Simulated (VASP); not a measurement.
# AlN (P6_3mc) in VASP: further runs, part 2 of 2

VASP 6.6.1. The steps go on from the part before.

## 4. Single point, PBE

This run uses another cell than the first one, of 8.94 Å³/atom, 0.840 times its volume.

The input, INCAR:

```
ALGO = Normal
EDIFF = 1E-7
ENCUT = 520
GGA = PE
ISIF = 2
ISMEAR = 0
LASPH = True
LCHARG = False
LREAL = False
LWAVE = False
NBANDS = 16
NELM = 80
PREC = Accurate
SIGMA = 0.05
```

The input, KPOINTS:

```
k-points
0
Gamma
  10 10 6
```

The input, POSCAR:

```
AlN
1.0
    2.9742594397      0.0000000000      0.0000000000
   -1.4871297199      2.5757842322      0.0000000000
    0.0000000000      0.0000000000      4.6687991284
Al N
2 2
Direct
    0.3333333333      0.6666666667     -0.0039983851
    0.6666666667      0.3333333333      0.4960016149
    0.3333333333      0.6666666667      0.3839983851
    0.6666666667      0.3333333333      0.8839983851
```

Potentials or basis: VASP PAW PBE potentials, release 64 (Al, N).

The run is started by

```
cat potpaw_PBE.64/Al/POTCAR potpaw_PBE.64/N/POTCAR > POTCAR
mpirun -np 1 vasp_std > vasp.out
```

OUTCAR:

```text
EDIFF = 1E-7
   ENCUT = 520
   GGA = PE
   ISIF = 2
   ISMEAR = 0
   LASPH = True
   LREAL = False
   NELM = 80
   PREC = Accurate

 ion  position               nearest neighbor table
   1  0.333  0.667  0.996-   4 1.80   4 1.80   4 1.80   3 1.81   2 2.90   2 2.90   2 2.90   2 2.90
                             2 2.90   2 2.90
   2  0.667  0.333  0.496-   3 1.80   3 1.80   3 1.80   4 1.81   1 2.90   1 2.90   1 2.90   1 2.90
                             1 2.90   1 2.90
[... 663 lines left out ...]
  Direction    XX          YY          ZZ          XY          YZ          ZX
  --------------------------------------------------------------------------------------
  -------------------------------------------------------------------------------------
  Total       10.3982364     10.3982364     10.4134618     -0.0000000      0.0000000      0.0000000
  in kB      465.7756185    465.7756185    466.4576194     -0.0000000      0.0000000      0.0000000
  external PRESSURE =     466.0029522 kB  Pullay stress =       0.0000000 kB

 VOLUME and BASIS-vectors are now :
 -----------------------------------------------------------------------------
  energy-cutoff  :      520.00
  volume of cell :       35.77
      direct lattice vectors                 reciprocal lattice vectors
     2.974259440  0.000000000  0.000000000     0.336218148  0.194115638  0.000000000
    -1.487129720  2.575784232  0.000000000     0.000000000  0.388231276  0.000000000
     0.000000000  0.000000000  4.668799128     0.000000000  0.000000000  0.214187840

 POSITION                                       TOTAL-FORCE (eV/Angst)
 -----------------------------------------------------------------------------------
     -0.00000      1.71719      4.65013         0.000000     -0.000000      0.000165
      1.48713      0.85859      2.31573        -0.000000      0.000000      0.000165
     -0.00000      1.71719      1.79281         0.000000      0.000000     -0.000165
      1.48713      0.85859      4.12721        -0.000000     -0.000000     -0.000165
 -----------------------------------------------------------------------------------
    total drift:                               -0.000000      0.000000     -0.000551

  FREE ENERGIE OF THE ION-ELECTRON SYSTEM (eV)
  ---------------------------------------------------
  free  energy   TOTEN  =       -28.9198913638 eV

  energy  without entropy=      -28.9198913638  energy(sigma->0) =      -28.91989136
```

Wall time 20 s (1 thread of Intel Xeon Platinum 8488C (Sapphire Rapids), shared host); peak memory 0.16 GiB.

What came out:

* Free energy: -28.9199 eV
* Pressure: 46.6 GPa
* Band gap on the k mesh: 5.19 eV, indirect (least direct gap 5.47 eV)

Levels at points of the mesh, in eV from the valence-band top:
| k point | band 6 | band 7 | band 8 | band 9 | band 10 | band 11 |
| --- | --- | --- | --- | --- | --- | --- |
| (0.00, 0.00, 0.00) | -0.51 | -0.51 | 0.00 | 5.47 | 7.72 | 11.90 |
| (0.50, 0.00, 0.00) | -2.60 | -2.13 | -0.93 | 6.10 | 6.14 | 9.35 |
| (0.00, 0.00, 0.50) | -0.89 | -0.89 | -0.89 | 7.64 | 7.64 | 11.57 |
| (0.50, 0.00, 0.50) | -1.87 | -1.59 | -1.59 | 5.75 | 5.75 | 10.04 |

Caveat: the pressure on the cell as given is tens of GPa. A k mesh can miss the band edges.

## 5. Relaxation of shape and atoms at fixed volume, PBE

This run uses another cell than the first one, of 8.94 Å³/atom, 0.840 times its volume.

The input, INCAR:

```
SYSTEM = AlN
PREC = Accurate ; ENCUT = 600
EDIFF = 1E-7 ; ISMEAR = 0
SIGMA = 0.05 ; LREAL = .False.
LASPH = .True. ; NELM = 60
ALGO = Fast ; ISIF = 4
LWAVE = .False. ; LCHARG = .False.
GGA = PE ; IBRION = 2
NSW = 60 ; EDIFFG = -0.01
```

The input, KPOINTS:

```
regular mesh
0
Gamma
  10 10 6
  0 0 0
```

The input, POSCAR:

```
AlN
1.0
    2.9651660305      0.0000000000      0.0000000000
   -1.4825830153      2.5679091089      0.0000000000
    0.0000000000      0.0000000000      4.6974790743
Al N
2 2
Direct
    0.3333333333      0.6666666667     -0.0025316564
    0.6666666667      0.3333333333      0.4974683436
    0.3333333333      0.6666666667      0.3825316564
    0.6666666667      0.3333333333      0.8825316564
```

The run is started by

```
cat potpaw_PBE.64/Al/POTCAR potpaw_PBE.64/N/POTCAR > POTCAR
mpirun -np 1 vasp_std > vasp.out
```

Run time: 45 s. Hardware: 1 thread of Intel Xeon Platinum 8488C (Sapphire Rapids), shared host; peak memory 0.16 GiB.

It converged, with:

```
Free energy               : -28.9226 eV
Energy gained by relaxing : 0.3 meV/atom
Ionic steps               : 5
Pressure after relaxing   : 46.5 GPa
Band gap on the k mesh    : 5.19 eV, indirect (least direct gap 5.47 eV)
```

Forces on the atoms (eV/Å):
```
Al   0.000  0.000 -0.002
Al   0.000  0.000 -0.002
N    0.000  0.000  0.002
N    0.000  0.000  0.002
```

Stress tensor (GPa, compression positive):
```
46.42  0.00  0.00
 0.00 46.42  0.00
 0.00  0.00 46.61
```

The path:
```csv
step,energy change (eV),largest force (eV/Å),pressure (GPa),volume (Å³)
1,0.0000,0.0373,46.77,35.77
2,-0.0006,0.0436,46.70,35.77
3,-0.0010,0.0580,46.53,35.77
4,-0.0012,0.0107,46.47,35.77
5,-0.0012,0.0024,46.48,35.77
```

Final structure:
```
Al N
1.0
     2.97470    0.00000    0.00000
    -1.48735    2.57617    0.00000
     0.00000    0.00000    4.66742
Al N
2 2
Direct
  0.33333 0.66667 0.99595
  0.66667 0.33333 0.49595
  0.33333 0.66667 0.38405
  0.66667 0.33333 0.88405
```

Levels at points of the mesh, in eV from the valence-band top:
| k point | band 6 | band 7 | band 8 | band 9 | band 10 | band 11 |
| --- | --- | --- | --- | --- | --- | --- |
| (0.00, 0.00, 0.00) | -0.51 | -0.51 | 0.00 | 5.47 | 7.71 | 11.89 |
| (0.50, 0.00, 0.00) | -2.61 | -2.13 | -0.93 | 6.10 | 6.15 | 9.35 |
| (0.00, 0.00, 0.50) | -0.90 | -0.90 | -0.90 | 7.64 | 7.64 | 11.57 |
| (0.50, 0.00, 0.50) | -1.87 | -1.59 | -1.59 | 5.75 | 5.75 | 10.04 |

Caveat: the pressure on the cell as given is tens of GPa.

## 6. Overview

```tsv
task	cell	cutoff (eV)	gap on the mesh (eV)	pressure (GPa)
single point	P6_3mc, 10.65 Å³/atom	520	4.04	-0.3
relaxation of cell and atoms	relaxed	600	4.06	0.0
single point	P6_3mc, 8.94 Å³/atom	520	5.19	46.6
relaxation of shape and atoms at fixed volume	relaxed at fixed volume	600	5.19	46.5
```

Alike in all rows: level PBE; potentials or basis VASP PAW PBE potentials, release 64 (Al, N); no spin polarisation; k mesh 10 × 10 × 6; smearing gaussian 0.05 eV.

Caveats: the pressure on the cell as given is tens of GPa (some runs).

Total energies depend on the potentials used, so only differences within one code and one set of settings carry meaning.

## 7. Comparison with measurements

Step 2. Against the measured gap of AlN, 6.034 eV (an exciton energy, a little under the gap; 10 K; quoted in “Self-assembly of well-separated AlN nanowires directly on sputtered metallic TiN films”, 2019, arxiv:1910.07391), the calculated 4.04 eV is off by -1.99 eV. 2 values of this kind are on record (6.034 to 6.0343 eV); this one was drawn at random. The value is that of PBE, without temperature or zero-point motion. Semilocal functionals fall short of measured gaps as a rule.
